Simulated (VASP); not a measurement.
The system is BaCoS2.

```xyz
8
Lattice="3.2207 -3.2463 0.0000 3.2207 3.2463 0.0000 0.0000 0.0000 8.9406" Properties=species:S:1:pos:R:3 pbc="T T T"
Ba    3.2207    1.6232    7.1695
Ba    3.2207   -1.6232    1.7711
Co    3.2207    1.6232    3.6370
Co    3.2207   -1.6232    5.3036
S     1.6103    0.0000    4.4703
S     4.8310    0.0000    4.4703
S     3.2207    1.6232    1.3447
S     3.2207   -1.6232    7.5959
```

| Item | Value |
| --- | --- |
| Program | VASP 6.6.1 |
| Task | single point |
| Functional | PBE |
| Potentials or basis | VASP PAW PBE potentials, release 64 (Ba_sv, Co, S) |
| Cutoff | 520 eV |
| k mesh | 6 × 6 × 3 |
| Occupations | fermi-dirac, width 0.05 eV |
| Spin | collinear spin, ferromagnetic start |
| Starting moments | [0.0, 0.0, 2.0, 2.0, 0.0, 0.0, 0.0, 0.0] μB |

On this cell: pressure -2.5 GPa; largest force 0.320 eV/Å; net moment 4.28 μB per cell; site moments Ba +0.01; Co +1.76; S +0.07, +0.10 μB; band gap on the k mesh none (metal or under the smearing width).

The same run follows on a disturbed copy (atoms moved at random, drawn with an rms of 0.05 Å):

```xyz
8
Lattice="3.2207 -3.2463 0.0000 3.2207 3.2463 0.0000 0.0000 0.0000 8.9406" Properties=species:S:1:pos:R:3 pbc="T T T"
Ba    3.1898    1.6020    7.1962
Ba    3.1611   -1.6122    1.7395
Co    3.2663    1.5993    3.5846
Co    3.2455   -1.6257    5.3251
S     1.5764    0.0207    4.4824
S     4.8163   -0.0222    4.4484
S     3.2202    1.6239    1.3381
S     3.2449   -1.6229    7.6026
```

Q: What changes?

A: The energy (extrapolated to zero smearing) moves by +7.2 meV/atom; pressure -2.2 GPa; largest force 0.678 eV/Å; net moment 4.41 μB per cell; site moments Ba +0.01; Co +1.83, +1.80; S +0.08, +0.10 μB; band gap on the k mesh none (metal or under the smearing width).

Forces in eV/Å, atoms in the order of the input:
```
Ba   0.105  0.050 -0.161
Ba   0.168 -0.039  0.132
Co  -0.130  0.057  0.663
Co  -0.100  0.009 -0.466
S    0.131 -0.128 -0.052
S    0.035  0.075  0.036
S   -0.086  0.003  0.119
S   -0.123 -0.027 -0.270
```

Stress tensor (GPa, compression positive):
```
-2.77 -0.11 -0.11
-0.11 -3.53  0.02
-0.11  0.02 -0.44
```

Cost: of two timed runs behind this (PBE single point; inputs of 8 atoms), the shorter took 9.4 min of wall time and the longer 21 min, on one MPI rank of Intel Xeon Platinum 8488C (Sapphire Rapids). Launch command: `mpirun -np 1 vasp_std > vasp.out`. The hosts were shared with other jobs.
